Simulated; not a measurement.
# SiRu (Pm-3m): settings compared

The runs below take SiRu through single point, with BPBE, PBE.

All numbers are computed with an electronic-structure code; they aren't measurements. Logs are shortened: lines on timing, memory, paths and dates and some standing lists are left out, and cuts for length are marked.

### 1 The crystal as given

The structure is cubic, space group Pm-3m (No. 221). The conventional cell has a = 2.916 Å, b = 2.916 Å, c = 2.916 Å, α = 90.00°, β = 90.00°, γ = 90.00°. Ru (site symmetry m-3m) is surrounded by 8 Si at 2.53 Å. Around Si (site symmetry m-3m) lie 8 Ru at 2.53 Å.

The cell comes from a database or a generator and needn't be the stable form of this composition.

### 2 Single point, BPBE, non-collinear spin, ferromagnetic start

run.py

```python
import json

import ase.io
import numpy as np
from ase.calculators.calculator import CalculationFailed, Calculator
from ase.stress import full_3x3_to_voigt_6_stress
from ase.units import GPa

import dft as az

class DftCalculator(Calculator):
    implemented_properties = ["energy", "free_energy", "forces", "stress", "magmom"]

    def calculate(self, atoms, properties, system_changes):
        super().calculate(atoms, properties, system_changes)
        structure = atoms.copy()
        structure.set_constraint()
        structure.set_momenta(None)
        structure.set_masses(None)
        outcome = (
            az.Crystal.from_ase(structure)
            .calculation()
            .accuracy("medium")
            .basis(xc_grid=2)
            .kpoints(9, 9, 9)
            .functional(exchange="b88", correlation="pbe")
            .pseudopotentials(kind="paw", core="large")
            .spin("noncollinear", soc=False)
            .scf(tolerance=1e-06)
            .occupations(method="cold", width=0.1)
            .forces()
            .stress()
            .run(threads=2)
        )
        if not outcome.report["converged"]:
            raise CalculationFailed("SCF not converged")
        report = outcome.report
        self.results = {
            "free_energy": report["lagrangian_ev"],
            "energy": report["lagrangian_ev"],
            "forces": np.array(report["forces_ev_ang"]),
            "stress": -GPa * full_3x3_to_voigt_6_stress(report["stress_gpa"]),
            "magmom": report["magnetization_mub"],
        }

np.set_printoptions(precision=5, suppress=True, linewidth=110)
atoms = ase.io.read("SiRu.cif")
atoms.info.pop("occupancy", None)
atoms.set_initial_magnetic_moments([[0.707, 0.707, 0.0], [0.0, 0.0, 0.0]])
atoms.calc = DftCalculator()
print(f"free energy {atoms.get_potential_energy():.6f} eV")
print("forces (eV/A)", atoms.get_forces(), sep="\n")
print("stress (GPa, Voigt, tension positive)", atoms.get_stress() / GPa, sep="\n")
print(f"moment {atoms.get_magnetic_moment():.4f} muB")
```

SiRu.cif

```cif
data_SiRu
_cell_length_a 2.91612407
_cell_length_b 2.91612407
_cell_length_c 2.91612407
_cell_angle_alpha 90.00000000
_cell_angle_beta 90.00000000
_cell_angle_gamma 90.00000000
_space_group_name_H-M_alt 'P1'
_space_group_name_Hall 'P 1'
_space_group_IT_number 1
loop_
_space_group_symop_operation_xyz
'x,y,z'
loop_
_atom_site_label
_atom_site_type_symbol
_atom_site_symmetry_multiplicity
_atom_site_Wyckoff_symbol
_atom_site_fract_x
_atom_site_fract_y
_atom_site_fract_z
_atom_site_occupancy
Ru1 Ru 1 a 0.0000000000 0.0000000000 0.0000000000 1
Si1 Si 1 a 0.5000000000 0.5000000000 0.5000000000 1
```

Potentials or basis: built-in PAW large core.

Launch:

```console
$ python run.py
```

What it wrote:

```text
DeckWarning: basis.ecutwfc = 420 eV, auto-derived from the records' recommended cutoffs: set by Ru (normal level)
DeckWarning: of Ru, Si the run reads no dataset of the core that `hamiltonian.pseudopotentials.core` asks for: this build lists none beside the file that it uses, or the input names that file
DeckWarning: scf.convergence.dr2_threshold = 1e-6 eV is looser than this run's default, which is 1e-7 eV or tighter. The error in the forces grows as the threshold's square root, so leave the key out unless less accurate forces are enough
DeckWarning: output.stress: scf.convergence.dr2_threshold = 1e-6 eV is looser than the 2e-10 eV advised for a printed stress (1e-10 eV for each atom of the cell: 2). What an SCF threshold leaves in a stress goes as its square root, and in the free energy as the threshold itself, and one threshold admits the most on a small cell: of the crystals measured, under no hybrid functional and no lock of the moments, on runs that ended wi [...]
PlacementWarning: RAYON_NUM_THREADS=2 ignored (pool sized by the plan → 2); use plan(threads=…)
RunWarning: the starting moments were not kept: the SCF closed with an absolute magnetisation of 1.1e-6 μB, where they sum to 0.999849 μB in size (1 site). That is at most 0.1 of that sum. Measured as dr2_m measures the in/out step, that magnetisation stands 4.4e-13 eV from none, at or under the dr2_threshold of 1.0e-6 eV: it is no larger than a step whose dr2_m would equal this threshold. The system may hold no moment; this SCF [...]
free energy -6534.981823 eV
forces (eV/A)
[[-0.  0.  0.]
 [-0.  0. -0.]]
stress (GPa, Voigt, tension positive)
[-6.18041 -6.18041 -6.18041 -0.      -0.      -0.     ]
moment 0.0000 muB
```

engine_input.yaml:

```text
crystal:
  lattice:
    - [2.91612407, 0.0, 0.0]
    - [0.0, 2.91612407, 0.0]
    - [0.0, 0.0, 2.91612407]
  atoms:
    - { symbol: Ru, position: [0.0, 0.0, 0.0], spin: 0.9998489885977782, spin_axis: [0.707, 0.707, 0.0] }
    - { symbol: Si, position: [0.5, 0.5, 0.5], spin: 0.0 }
accuracy: medium
basis:
  xc_grid: 2
kpoints:
  mp_grid:
    grid: [9, 9, 9]
hamiltonian:
  xc:
    exchange: b88
    correlation: pbe
  pseudopotentials:
    kind: paw
    core: large
magnetization:
  noncollinear: true
  spin_orbit: false
scf:
  convergence:
    dr2_threshold: 1.0e-06
  occupations:
    method: cold
    width: 0.1
output:
  forces: true
  stress: true
```

Run time: 3.6 s. Hardware: 2 threads of Arm Neoverse V1, shared host; peak memory 0.45 GiB.

What came out:

```yaml
Free_energy: -6534.9818 eV
Pressure: 6.2 GPa
Net_moment: 0.00 μB per cell
Absolute_moment: 0.00 μB per cell
```

Moments on the atoms (μB; x, y, z):
```
Ru  0.00 0.00 0.00
Si  0.00 0.00 0.00
```

Caveat: the potentials were made for another functional, which shifts forces and pressure; this set keeps more shells in the core, which shifts pressures and gaps; the starting moments weren't kept; the thresholds are loose for stress.

### 3 Single point, PBE, spin-orbit coupling, no magnetisation

Edit run.py of step 2 so:

```diff
@@ -23,10 +23,9 @@
             .calculation()
-            .accuracy("medium")
             .basis(xc_grid=2)
             .kpoints(9, 9, 9)
-            .functional(exchange="b88", correlation="pbe")
-            .pseudopotentials(kind="paw", core="large")
-            .spin("noncollinear", soc=False)
-            .scf(tolerance=1e-06)
-            .occupations(method="cold", width=0.1)
+            .functional("pbe")
+            .pseudopotentials(kind="paw_fr")
+            .spin("noncollinear", soc=True)
+            .scf(tolerance=2e-10)
+            .occupations(method="fermi_dirac", width=0.05)
             .forces()
@@ -50,3 +49,2 @@
 atoms.info.pop("occupancy", None)
-atoms.set_initial_magnetic_moments([[0.707, 0.707, 0.0], [0.0, 0.0, 0.0]])
 atoms.calc = DftCalculator()
```

SiRu.cif

```cif
data_SiRu
_cell_length_a 2.91612407
_cell_length_b 2.91612407
_cell_length_c 2.91612407
_cell_angle_alpha 90.00000000
_cell_angle_beta 90.00000000
_cell_angle_gamma 90.00000000
_space_group_name_H-M_alt 'Pm-3m'
_space_group_name_Hall '-P 4 2 3'
_space_group_IT_number 221
loop_
_space_group_symop_operation_xyz
'x,y,z'
'-x,-y,-z'
'-y,x,z'
'y,-x,-z'
'-x,-y,z'
'x,y,-z'
'y,-x,z'
'-y,x,-z'
'x,-y,-z'
'-x,y,z'
'-y,-x,-z'
'y,x,z'
'-x,y,-z'
'x,-y,z'
'y,x,-z'
'-y,-x,z'
'z,x,y'
'-z,-x,-y'
'z,-y,x'
'-z,y,-x'
'z,-x,-y'
'-z,x,y'
'z,y,-x'
'-z,-y,x'
'-z,x,-y'
'z,-x,y'
'-z,-y,-x'
'z,y,x'
'-z,-x,y'
'z,x,-y'
'-z,y,x'
'z,-y,-x'
'y,z,x'
'-y,-z,-x'
'x,z,-y'
'-x,-z,y'
'-y,z,-x'
'y,-z,x'
'-x,z,y'
'x,-z,-y'
'-y,-z,x'
'y,z,-x'
'-x,-z,-y'
'x,z,y'
'y,-z,-x'
'-y,z,x'
'x,-z,y'
'-x,z,-y'
loop_
_atom_site_label
_atom_site_type_symbol
_atom_site_symmetry_multiplicity
_atom_site_Wyckoff_symbol
_atom_site_fract_x
_atom_site_fract_y
_atom_site_fract_z
_atom_site_occupancy
Ru1 Ru 1 a 0.0000000000 0.0000000000 0.0000000000 1
Si1 Si 1 b 0.5000000000 0.5000000000 0.5000000000 1
```

Potentials or basis: built-in PAW.

Launch:

```console
$ python run.py
```

What it wrote:

```text
DeckWarning: basis.ecutwfc = 420 eV, auto-derived from the records' recommended cutoffs: set by Ru (normal level)
PlacementWarning: RAYON_NUM_THREADS=2 ignored (pool sized by the plan → 2); use plan(threads=…)
free energy -6517.304925 eV
forces (eV/A)
[[-0. -0.  0.]
 [-0.  0. -0.]]
stress (GPa, Voigt, tension positive)
[-5.76382 -5.76382 -5.76382 -0.      -0.      -0.     ]
moment 0.0000 muB
```

engine_input.yaml:

```text
crystal:
  lattice:
    - [2.91612407, 0.0, 0.0]
    - [0.0, 2.91612407, 0.0]
    - [0.0, 0.0, 2.91612407]
  atoms:
    - { symbol: Ru, position: [0.0, 0.0, 0.0] }
    - { symbol: Si, position: [0.5, 0.5, 0.5] }
basis:
  xc_grid: 2
kpoints:
  mp_grid:
    grid: [9, 9, 9]
hamiltonian:
  xc: pbe
  pseudopotentials:
    kind: paw_fr
magnetization:
  noncollinear: true
  spin_orbit: true
scf:
  convergence:
    dr2_threshold: 2.0e-10
  occupations:
    method: fermi_dirac
    width: 0.05
output:
  forces: true
  stress: true
```

It took 2.8 s on 2 threads of Arm Neoverse V1, shared host; peak memory 0.5 GiB.

What came out:

| Item | Value |
| --- | --- |
| Free energy | -6517.3049 eV |
| Pressure | 5.8 GPa |

### 4 Single point, PBE, spin-orbit coupling, no magnetisation

input.yaml

```yaml
crystal:
  lattice:
    - [2.91612407, 0.0, 0.0]
    - [0.0, 2.91612407, 0.0]
    - [0.0, 0.0, 2.91612407]
  atoms:
    - { symbol: Ru, position: [0.0, 0.0, 0.0] }
    - { symbol: Si, position: [0.5, 0.5, 0.5] }
hamiltonian:
  xc: pbe
  pseudopotentials: { kind: paw_fr }
magnetization:
  noncollinear: true
  spin_orbit: true
kpoints:
  mp_grid: { grid: [9, 9, 9] }
scf:
  occupations: { method: fermi_dirac, width: 0.05 }
output:
  forces: true
  stress: true
  eigenvalues: true
```

Launch:

```console
$ dft run input.yaml --threads 2 --pin off --max-ram 5120MiB --backend cpu --events-out ev --progress --plain --runs-dir out
```

Run time: 1.9 s. Hardware: 2 threads of Arm Neoverse V1, shared host; peak memory 0.37 GiB.

It converged, with:

```yaml
Free_energy: -6517.3049 eV
Pressure: 5.8 GPa
Band_gap_on_the_k_mesh: none (metal or under the smearing width)
```

Levels at points of the mesh, in eV from the Fermi level:
| k point | band 16 | band 17 | band 18 | band 19 | band 20 | band 21 | band 22 | band 23 | band 24 | band 25 |
| --- | --- | --- | --- | --- | --- | --- | --- | --- | --- | --- |
| (0.00, 0.00, 0.00) | -1.04 | -1.04 | -1.04 | -0.82 | -0.82 | 2.42 | 2.42 | 2.68 | 2.68 | 2.68 |

### 5 Overview

| level | potentials or basis | spin | smearing | driver | other keys | pressure (GPa) |
| --- | --- | --- | --- | --- | --- | --- |
| BPBE | built-in PAW large core | non-collinear, ferromagnetic start | cold 0.1 eV | calculator | scf.convergence.dr2_threshold = 1e-06; accuracy = medium | 6.2 |
| PBE | built-in PAW | SOC, no magnetisation | fermi-dirac 0.05 eV | calculator | - | 5.8 |
| PBE | built-in PAW | SOC, no magnetisation | fermi-dirac 0.05 eV | - | - | 5.8 |

Alike in all rows: task single point; cell as given; k mesh 9 × 9 × 9; cutoff (eV) 420.

Caveats: the potentials were made for another functional, which shifts forces and pressure (some runs); this set keeps more shells in the core, which shifts pressures and gaps (some runs); the starting moments weren't kept (some runs); the thresholds are loose for stress (some runs).

Absolute energies hang on the potentials; compare differences alone.
